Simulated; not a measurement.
A plane-wave DFT run (scalar-relativistic PAW potentials unless the input names others): input and command.

```yaml
crystal:
  lattice:
    - [3.8417168278, 0.0, 0.0]
    - [0.0, 3.8417168278, 0.0]
    - [0.0, 0.0, 28.5825201018]
  atoms:
    - { symbol: Si, position: [0.0, 0.5, 0.263335979] }
    - { symbol: Si, position: [0.0, 0.0, 0.3104116064] }
    - { symbol: Si, position: [0.5, 0.0, 0.3577831075] }
    - { symbol: Si, position: [0.5, 0.5, 0.4049352679] }
    - { symbol: Si, position: [0.0, 0.5, 0.452467399] }
    - { symbol: Si, position: [0.0, 0.0, 0.4999999998] }
    - { symbol: Si, position: [0.5, 0.0, 0.5475326007] }
    - { symbol: Si, position: [0.5, 0.5, 0.5950647317] }
    - { symbol: Si, position: [0.0, 0.5, 0.6422168927] }
    - { symbol: Si, position: [0.0, 0.0, 0.6895883942] }
    - { symbol: Si, position: [0.5, 0.0, 0.736664021] }
basis:
  ecutwfc: 420
kpoints:
  mp_grid: { grid: [9, 8, 2] }
hamiltonian:
  xc: pbesol
scf:
  occupations: { method: gaussian, width: 0.05 }
  max_iter: 50
output:
  forces: true
  eigenvalues: true
efield:
  axis: 3
  dipole_correction: true
  ramp_width: 0.04
```

```bash
dft run input.yaml --threads 1 --pin off --max-ram 2560MiB --backend cpu --events-out ev --progress --plain --runs-dir out
```

Abridged log:
```
Basis set: ecut = 420 eV, 8271 PW (Γ), exchange–correlation on 54×54×384 points (8 copies of the dense FFT grid, shifted against one another)
Bands: 33, of which v1, the nominal top of the filled ones, is band 22 counted from 1 (21 counted from 0)
Symmetry: 4 space group operations
k-points: 50 of 144
SCF iter   1: F=—  HF=-6832.186008 eV  |F-HF|=—  |Δ(HF+E_count)|=         —  Δρ=2.88e-3  dr2=1.69e-1  ethr=1.77e-3  p=0.000 e·Å  D=3.53e-10 V/Å  ΔV_dip= 0.00 eV  dr2_dipole=7.03e-2  V_vac-E_F(+/−)=5.42/5.42 eV  ⟨swp⟩=9.7  Hψ=10931  notcnv=0  defer=37
efield: sawtooth ramp at fractional position 0.9800 (placed from the atoms, in the widest stretch of the axis that holds none; the zero of the levels goes with the place), width 0.0400; the density the first Hamiltonian is built on has a dipole p = 0.000 e·Å; the dipole correction subtracts the counter field D = 3.53e-10 V/Å, which shifts the + side's vacuum level by  0.00 eV against the − side's; the planar-averaged density in the ramp window peaks in size at 3.1e-5 e/Å³
SCF iter   2: F=—  HF=-6832.172661 eV  |F-HF|=—  |Δ(HF+E_count)|=   1.33e-2  Δρ=8.75e-4  dr2=3.66e-2  ethr=3.85e-4  p=-0.002 e·Å  D=-1.05e-3 V/Å  ΔV_dip=0.03 eV  dr2_dipole=1.46e-2  V_vac-E_F(+/−)=5.45/5.42 eV  ⟨swp⟩=2.2  Hψ=2471  notcnv=0  defer=144
SCF iter   3: F=—  HF=-6832.172492 eV  |F-HF|=—  |Δ(HF+E_count)|=   1.69e-4  Δρ=4.51e-4  dr2=9.59e-3  ethr=8.32e-5  p=-0.002 e·Å  D=-6.76e-4 V/Å  ΔV_dip=0.02 eV  dr2_dipole=4.50e-5  V_vac-E_F(+/−)=5.45/5.43 eV  ⟨swp⟩=1.1  Hψ=1463  notcnv=0  defer=185
SCF iter   4: F=—  HF=-6832.172046 eV  |F-HF|=—  |Δ(HF+E_count)|=   4.46e-4  Δρ=2.36e-4  dr2=3.69e-3  ethr=2.18e-5  p=-0.002 e·Å  D=-6.47e-4 V/Å  ΔV_dip=0.02 eV  dr2_dipole=1.01e-3  V_vac-E_F(+/−)=5.44/5.42 eV  ⟨swp⟩=1.3  Hψ=1477  notcnv=0  defer=185
SCF iter   5: F=—  HF=-6832.171829 eV  |F-HF|=—  |Δ(HF+E_count)|=   2.17e-4  Δρ=7.17e-5  dr2=2.09e-4  ethr=8.38e-6  p=-0.001 e·Å  D=-4.90e-4 V/Å  ΔV_dip=0.01 eV  dr2_dipole=6.44e-5  V_vac-E_F(+/−)=5.44/5.42 eV  ⟨swp⟩=1.7  Hψ=1527  notcnv=0  defer=185
SCF iter   6: F=—  HF=-6832.171813 eV  |F-HF|=—  |Δ(HF+E_count)|=   1.57e-5  Δρ=3.77e-5  dr2=4.41e-5  ethr=4.75e-7  p=-0.001 e·Å  D=-3.94e-4 V/Å  ΔV_dip=0.01 eV  dr2_dipole=2.94e-5  V_vac-E_F(+/−)=5.43/5.42 eV  ⟨swp⟩=2.2  Hψ=2406  notcnv=0  defer=185
SCF iter   7: F=—  HF=-6832.171696 eV  |F-HF|=—  |Δ(HF+E_count)|=   1.18e-4  Δρ=1.63e-5  dr2=7.79e-6  ethr=1.00e-7  p=-0.001 e·Å  D=-3.15e-4 V/Å  ΔV_dip=0.01 eV  dr2_dipole=3.45e-6  V_vac-E_F(+/−)=5.43/5.42 eV  ⟨swp⟩=2.2  Hψ=2122  notcnv=0  defer=186
SCF iter   8: F=—  HF=-6832.171695 eV  |F-HF|=—  |Δ(HF+E_count)|=   5.16e-7  Δρ=5.46e-6  dr2=5.24e-7  ethr=1.77e-8  p=-0.001 e·Å  D=-2.57e-4 V/Å  ΔV_dip=0.01 eV  dr2_dipole=2.01e-7  V_vac-E_F(+/−)=5.42/5.42 eV  ⟨swp⟩=2.5  Hψ=2065  notcnv=0  defer=186
SCF iter   9: F=—  HF=-6832.171695 eV  |F-HF|=—  |Δ(HF+E_count)|=   1.05e-8  Δρ=2.15e-6  dr2=1.59e-7  ethr=2.27e-10  p=-0.001 e·Å  D=-2.25e-4 V/Å  ΔV_dip=0.01 eV  dr2_dipole=1.63e-7  V_vac-E_F(+/−)=5.42/5.42 eV  ⟨swp⟩=15.7  Hψ=9830  notcnv=0
SCF iter  10: F=-6832.171695 eV  HF=-6832.171695 eV  |F-HF|=3.57e-8  |Δ(HF+E_count)|=   1.08e-8  Δρ=7.19e-7  dr2=1.97e-8  ethr=2.27e-10  p= 0.000 e·Å  D=-2.12e-4 V/Å  ΔV_dip=0.01 eV  dr2_dipole=2.31e-8  V_vac-E_F(+/−)=5.42/5.42 eV  ⟨swp⟩=4.0  Hψ=4996  notcnv=0
SCF 1 converged in 10 iterations: F = -6832.171695 eV  dr2 = 1.97e-8
SCF converged after 10 iterations
Free energy (F): -6832.171695 eV
Harris-Foulkes:  -6832.171695 eV  (|F-HF|=3.57e-8)
Internal energy: -6832.163057 eV  (E = F + TS)
E sigma→0 (E₀):  -6832.167376 eV
Entropy (-TS):   -0.008638 eV (-0.785 meV/atom)
Fermi energy:    0.551759 eV
Dipole field:    D = -0.000071 V/Å  (p = -0.000166 e·Å, saw-weighted, corrected)
Work function:   Φ+ = 5.4214 eV   Φ− = 5.4193 eV
Levels:          The Fermi level and band energies are counted from a zero that moves with the ramp; work functions are not
--- Forces (eV/Å), atoms counted from 1 ---
  atom   1  Si     0.00000000     0.00000000     0.00951008
  atom   2  Si     0.00000000     0.00000000    -0.01228649
  atom   3  Si     0.00000000     0.00000000     0.00835155
  atom   4  Si     0.00000000     0.00000000    -0.01175681
  atom   5  Si     0.00000000     0.00000000     0.01696825
  atom   6  Si     0.00000000     0.00000000    -0.01112380
  atom   7  Si     0.00000000     0.00000000     0.00147686
  atom   8  Si     0.00000000     0.00000000    -0.02109095
  atom   9  Si     0.00000000     0.00000000     0.05096981
  atom  10  Si     0.00000000     0.00000000     0.06644769
  atom  11  Si     0.00000000     0.00000000    -0.09748128
```

**Question.** Find the fault.

**Answer.** The fault is a mesh that breaks the symmetry (kpoints.mp_grid.grid: [9, 9, 1] → [9, 8, 2], the first being the value of the sound run). Setting it back cures it. The run converged all the same, with an energy at zero smearing 0.60 meV/atom below the reference's, largest force 0.097 eV/Å, no gap on the mesh, so convergence alone doesn't show that an input is right. A reference run on usual settings, whose relaxation ended at this geometry, converged, and the end of its own relaxation has largest force 0.009 eV/Å, no gap on the mesh.

The run took 49 s on 1 thread of Intel(R) Xeon(R) Platinum 8488C (Sapphire Rapids), on a shared host, peak memory 0.85 GiB.